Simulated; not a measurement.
Write the native input for the program that does the following.

* Task: projected density of states
* Functional: PBEsol
* Dispersion: D4
* Potentials or basis: all-electron LAPW, scalar-relativistic
* Cutoff: 327 eV (chosen from the basis error)
* Basis error allowed: 0.002 eV/atom
* k mesh: 8 × 8 × 4
* Occupations: fermi-dirac, width 0.15 eV
* Spin: collinear spin, antiferromagnetic start
* Starting moments: [0.5, -0.5, 0.0, 0.0] μB
* Search for lower states: off

GaAs:

```
As Ga
1.0
     3.99359    0.00000    0.00000
    -1.99680    3.45855    0.00000
     0.00000    0.00000    6.58611
As Ga
2 2
Direct
  0.65799 0.33887 0.87140
  0.34271 0.66038 0.37757
  0.65933 0.34436 0.50352
  0.33292 0.67513 0.99206
```

The cell comes from a database or a generator and needn't be the stable form of this composition.

The cell isn't the ideal one: atoms moved at random, drawn with an rms of 0.05 Å.

These files were run (other wordings do the same):

input.yaml

```yaml
crystal:
  lattice:
    - [3.9935904432, 0.0, 0.0]
    - [-1.9967952216, 3.4585507761, 0.0]
    - [0.0, 0.0, 6.58610919]
  atoms:
    - { symbol: As, position: [0.657995, 0.338866, 0.871402], spin: 0.5 }
    - { symbol: As, position: [0.342711, 0.660376, 0.377571], spin: -0.5 }
    - { symbol: Ga, position: [0.659333, 0.344359, 0.503519] }
    - { symbol: Ga, position: [0.332922, 0.67513, 0.992058] }
kpoints:
  mp_grid: { grid: [8, 8, 4] }
  band_path:
    path:
      - [0.0, 0.0, 0.0]
      - [0.5, 0.0, 0.0]
      - [0.3333333333, 0.3333333333, 0.0]
      - [0.0, 0.0, 0.0]
      - [0.0, 0.0, 0.5]
      - [0.5, 0.0, 0.5]
      - [0.3333333333, 0.3333333333, 0.5]
      - [0.0, 0.0, 0.5]
    npoints: 6
scf:
  occupations: { method: fermi_dirac, width: 0.15 }
  lower_state_search: "off"
hamiltonian:
  xc: pbesol
  dispersion: d4
  pseudopotentials: { kind: all_electron, lapw: { basis_error: 0.002 } }
magnetization:
  spin_polarized: true
output:
  forces: true
  stress: true
  eigenvalues: true
  fatbands: false
  dos: { projected: true, de: 0.2, e_range: [-10, 6] }
  populations: true
```

Potentials or basis: all-electron LAPW, scalar-relativistic.

Command:

```sh
$ dft run input.yaml --threads 2 --pin off --max-ram 6144MiB --backend cpu --events-out ev --progress --plain --runs-dir out
```

It gave:

```json
{
  "Pressure": "-1.4 GPa",
  "Largest force": "1.325 eV/Å",
  "Band gap on the k mesh": "0.26 eV, direct",
  "Band gap along the path": "0.26 eV, direct",
  "Net moment": "0.00 μB per cell",
  "Absolute moment": "0.00 μB per cell"
}
```

Caveat: the starting moments weren't kept.

Wall time 9.9 min on 2 threads of Arm Neoverse V1, on a shared host, peak memory 1.7 GiB.
